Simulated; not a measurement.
ZrS2:

```
Zr S
1.0
     3.69138    0.00000    0.00000
    -1.84569    3.19683    0.00000
     0.00000    0.00000    6.04108
Zr S
1 2
Cartesian
  0.0000 0.0000 0.0000
  0.0000 2.1312 1.4372
  1.8457 1.0656 4.6038
```

The cell is a database's computed one.

Program: an electronic-structure code. Alike in all runs: no spin polarisation; cell as given; k mesh 8 × 8 × 5; cutoff (eV) 201; smearing fermi-dirac 0.05 eV; basis error allowed 0.002 eV/atom.

Question: Order these runs on this cell by their band gap on the k mesh, lowest first.
A. level PBEsol+U; potentials or basis all-electron LAPW, scalar-relativistic; U Zr d U = 4 eV
B. level PBEsol; potentials or basis all-electron LAPW, inner shells corrected to Dirac's equation
C. level PBEsol+U; potentials or basis all-electron LAPW, scalar-relativistic; U Zr d U = 8 eV
D. level PBEsol+U; potentials or basis all-electron LAPW, scalar-relativistic; U Zr d U = 6 eV
E. level r2SCAN; potentials or basis all-electron LAPW, scalar-relativistic

Answer: B (0.98 eV), E (1.36 eV), A (1.61 eV), D (2.06 eV), C (2.61 eV).

Caveats: U is the effective U less J, on atomic orbitals that reach past the spheres (some runs); an odd mesh through Γ misses points on the zone boundary, where band edges often lie (some runs).

Not every run made on this cell is shown here.

Run times: 5 timed runs behind this (inputs of 3 atoms) needed 14 to 24 s of wall time each (median 21 s), on 2 threads of Arm Neoverse V2 or Intel Xeon at 2.5 GHz (Skylake/Cascade Lake). For example: r2SCAN band structure, 14 s; PBEsol band structure, 19 s. This isn't a like-for-like benchmark. The hosts were shared, and the program was a development build.
